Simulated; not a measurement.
# Li2O (Fm-3m): reference runs

Aim: a first look at Li2O with PBE, on the cell as given and on a disturbed one.

Everything below comes from runs of the program. Logs are shortened: lines on timing, memory, paths and dates and some standing lists are left out, and cuts for length are marked.

### Step 1. Starting point

Symmetry: Fm-3m, No. 225, cubic system. The conventional cell has a = 4.654 Å, b = 4.654 Å, c = 4.654 Å, α = 90.00°, β = 90.00°, γ = 90.00°. Around O (site symmetry m-3m) lie 8 Li at 2.02 Å. Around Li (site symmetry -43m) lie 4 O at 2.02 Å.

The cell comes from a database or a generator and needn't be the stable form of this composition.

### Step 2. Single point, PBE

input.yaml

```yaml
crystal:
  lattice:
    - [0.0, 2.3268543819, 2.3268543819]
    - [2.3268543819, 0.0, 2.3268543819]
    - [2.3268543819, 2.3268543819, 0.0]
  atoms:
    - { symbol: O, position: [0.0, 0.0, 0.0] }
    - { symbol: Li, position: [0.25, 0.25, 0.25] }
    - { symbol: Li, position: [0.75, 0.75, 0.75] }
hamiltonian:
  xc: pbe
  pseudopotentials: { kind: paw }
kpoints:
  mp_grid: { grid: [10, 10, 10] }
scf:
  occupations: { method: fermi_dirac, width: 0.05 }
output:
  forces: true
  stress: true
  eigenvalues: true
```

Potentials or basis: built-in PAW.

Launch:

```bash
> dft run input.yaml --threads 2 --pin off --max-ram 5632MiB --backend cpu --events-out ev --progress --plain --runs-dir out
```

What it wrote:

```text
Warning: RAYON_NUM_THREADS=2 ignored (pool sized by the plan → 2); use --threads N
Engine: dft, aarch64-unknown-linux-gnu
Pseudopotentials: kind: paw
Pseudopotential: O, paw, valence charge 6, recommended cutoff 420 eV (normal), O.paw
Pseudopotential: Li, paw, valence charge 3, recommended cutoff 420 eV (normal), Li.paw
Functional definition: PBE
  parameter kappa = 0.804
  parameter beta = 0.06672455060314922
  exchange = pbe_x(kappa = kappa, mu = beta*pi^2/3)
  correlation = pbe_c(beta = beta)
Crystal: 3 atoms, lattice volume = 25.196 Å³
Basis set: ecut = 420 eV, 531 PW (Γ), exchange–correlation on 48×48×48 points (8 copies of the dense FFT grid, shifted against one another)
Bands: 10, of which v1, the nominal top of the filled ones, is band 6 counted from 1 (5 counted from 0)
Symmetry: 48 space group operations
Space group: Fm-3m (ITA 225), of the structure as read, at distance tolerance 2.9e-5 Å
k-points: 47 of 1000
Non-local potential: O, projectors of the file, l = 0: 2, l = 1: 2, l = 2: 1
Non-local potential: Li, projectors of the file, l = 0: 3, l = 1: 2, l = 2: 1
PAW form: soft (Blöchl's): semilocal exchange-correlation on the pseudo side does not see the compensation charge
PAW one-centre angular grid: O, 110 points (default); XC on 64 Gauss nodes
PAW one-centre angular grid: Li, 110 points (default); XC on 64 Gauss nodes
Initial density: superposition of atomic densities (neutral atoms: chi_scale 0, normalization atom), corrected by the library's trained network
Initial wavefunctions: pseudopotential atomic-orbital guess
Functional: x = pbe(κ = 0.804, μ = 0.2195149727645171), c = pbe(β = 0.06672455060314922)
SCF iter   1: F=—  HF=-979.860752 eV  |F-HF|=—  |Δ(HF+E_count)|=         —  Δρ=4.84e-4  dr2=1.11e-5  ethr=1.77e-3  ⟨swp⟩=5.1  Hψ=2634  notcnv=0
preconditioner: auto → none  [insulator: Δε(μ)=4.945 eV  Ē_g=15.719 eV  σ=0.050 eV  W_gap=1.00  n_scr=8 (ndim 8)  ℏωp=20.9 eV  f_vac=0.000  D(μ)=0.00/eV (n_scr^D=0)  ε∞_Penn≈2.8]
SCF iter   2: F=—  HF=-979.860732 eV  |F-HF|=—  |Δ(HF+E_count)|=   2.00e-5  Δρ=5.71e-4  dr2=6.52e-5  ethr=9.28e-8  ⟨swp⟩=2.4  Hψ=1110  notcnv=0
SCF iter   3: F=—  HF=-979.860740 eV  |F-HF|=—  |Δ(HF+E_count)|=   7.38e-6  Δρ=2.43e-4  dr2=1.18e-5  ethr=9.28e-8  ⟨swp⟩=2.0  Hψ=658  notcnv=0
SCF iter   4: F=—  HF=-979.860747 eV  |F-HF|=—  |Δ(HF+E_count)|=   7.23e-6  Δρ=4.13e-5  dr2=1.77e-7  ethr=9.28e-8  ⟨swp⟩=2.0  Hψ=626  notcnv=0
iter 5 did not close the SCF: its close was put off for the readings that it lacked (scf_convergence_deferred on its scf_iter line)
SCF iter   5: F=-979.860747 eV  HF=-979.860747 eV  |F-HF|=7.38e-9  |Δ(HF+E_count)|=   3.05e-8  Δρ=7.56e-6  dr2=1.03e-8  ethr=1.48e-9  ⟨swp⟩=2.4  Hψ=658  notcnv=0
SCF iter   6: F=-979.860747 eV  HF=-979.860747 eV  |F-HF|=8.49e-10  |Δ(HF+E_count)|=   1.38e-9  Δρ=2.35e-6  dr2=1.09e-9  ethr=8.56e-11  ⟨swp⟩=2.0  Hψ=1286  notcnv=0
SCF 1 converged in 6 iterations: F = -979.860747 eV  dr2 = 1.09e-9
SCF converged after 6 iterations
Free energy (F): -979.860747 eV
Harris-Foulkes:  -979.860747 eV  (|F-HF|=8.49e-10)
Internal energy: -979.860747 eV  (E = F + TS)
E sigma→0 (E₀):  -979.860747 eV
Fermi energy:    5.298542 eV
--- Per-component energies (eV) ---
  E_band       = -175.527189
  E_kinetic    = 222.122806
  E_local      = -573.268177  (includes V_loc(G=0)·N_el)
  E_nonlocal   = -18.155374
  E_hartree    = 189.725209
  E_xc         = -97.415099
  E_vxc        = -124.654880  (∫ρ·V_xc dr)
  E_paw        = -200.157572  (= ΣΔE_a)
  E_vpaw       = -61.023910  (= ΣTr[D̂ρ^β])
  E_aug_tail   = 0.002582  (compensation charges beyond the density's cutoff)
  E_ewald      = -502.715121
  E_smearing   = -0.000000  (= −TS)
  E_closure    = 0.000000  (closes the sum)
  Σ components = -979.860747   (vs F -979.860747, Δ=0.00e0)
--- Forces (eV/Å), atoms counted from 1 ---
  atom   1  O     -0.00000000     0.00000000    -0.00000000
  atom   2  Li    -0.00000000     0.00000000     0.00000000
  atom   3  Li     0.00000000    -0.00000000    -0.00000000
  max |Σ_I F_I| component: 1.85e-17 eV/Å
--- Stress (GPa, compression-positive) ---
       -1.369214       0.000000       0.000000
        0.000000      -1.369214      -0.000000
        0.000000      -0.000000      -1.369214
  P = ⅓ Tr σ = -1.3692 GPa (-13.692 kbar)
--- Band table (eV; the first three rows and the last of 47) ---
  k-point 0: bands = ["-40.2213", "-39.9142", "-12.6258", "2.7806", "2.7806", "2.7806", "7.8861", "14.5971", "14.5971", "14.5971"]
  k-point 1: bands = ["-40.2126", "-39.9206", "-12.6066", "2.4462", "2.7350", "2.7350", "8.1635", "14.6053", "14.7390", "14.7390"]
  k-point 2: bands = ["-40.1878", "-39.9396", "-12.5547", "1.6783", "2.6201", "2.6201", "8.8600", "14.5054", "15.0029", "15.0029"]
  k-point 46: bands = ["-40.0671", "-40.0361", "-12.3488", "1.0495", "1.2831", "1.3567", "9.5700", "13.4199", "16.4679", "16.8069"]
```

It took 1.6 s on 2 threads of Arm Neoverse N1, shared host; peak memory 0.27 GiB.

Results:

```
Free energy            : -979.8607 eV
Pressure               : -1.4 GPa
Band gap on the k mesh : 4.95 eV, indirect (least direct gap 5.11 eV)
```

Caveat: the pressure holds a Pulay correction of +0.5 GPa for the finite cutoff.

### Step 3. Single point, PBE (atoms moved at random, drawn with an rms of 0.05 Å)

input.yaml, as its differences from that of step 2:

```diff
@@ -6,5 +6,5 @@
   atoms:
-    - { symbol: O, position: [0.0, 0.0, 0.0] }
-    - { symbol: Li, position: [0.25, 0.25, 0.25] }
-    - { symbol: Li, position: [0.75, 0.75, 0.75] }
+    - { symbol: O, position: [-0.014827, 0.007078, 0.015807] }
+    - { symbol: Li, position: [0.257083, 0.234742, 0.275052] }
+    - { symbol: Li, position: [0.751298, 0.739979, 0.753516] }
 hamiltonian:
```

Potentials or basis: built-in PAW.

Launch:

```bash
> dft run input.yaml --threads 2 --pin off --max-ram 5632MiB --backend cpu --events-out ev --progress --plain --runs-dir out
```

Wall time 9 s (2 threads of Arm Neoverse N1, shared host); peak memory 0.44 GiB.

Results (log left out):

```yaml
Free_energy: -979.8423 eV
Pressure: -1.1 GPa
Largest_force: 0.304 eV/Å
Band_gap_on_the_k_mesh: 4.88 eV, indirect (least direct gap 5.03 eV)
```

Forces in eV/Å, atoms in the order of the input:
```
O   -0.226  0.187  0.007
Li  -0.012 -0.304 -0.019
Li   0.237  0.116  0.012
```

Stress tensor (GPa, compression positive):
```
-1.14 -0.22  0.07
-0.22 -1.00  0.04
 0.07  0.04 -1.12
```

Levels at points of the mesh, in eV from the valence-band top:
```csv
k point,band 4,band 5,band 6,band 7,band 8,band 9
"(0.00, 0.00, 0.00)",-0.14,-0.07,0.00,5.03,11.77,11.77
"(0.00, 0.00, -0.50)",-2.74,-0.52,-0.44,9.09,9.36,11.86
"(0.00, -0.50, 0.00)",-2.78,-0.57,-0.43,8.98,9.56,11.68
"(0.00, -0.50, -0.50)",-1.65,-1.44,-1.38,4.89,13.19,13.31
"(-0.50, 0.00, 0.00)",-2.76,-0.56,-0.42,9.02,9.48,11.73
"(-0.50, 0.00, -0.50)",-1.65,-1.46,-1.36,4.89,13.14,13.34
"(-0.50, -0.50, 0.00)",-1.64,-1.40,-1.40,4.88,13.15,13.27
"(-0.50, -0.50, -0.50)",-2.81,-0.56,-0.47,8.92,9.66,11.69
```

Caveat: the pressure holds a Pulay correction of +0.5 GPa for the finite cutoff.
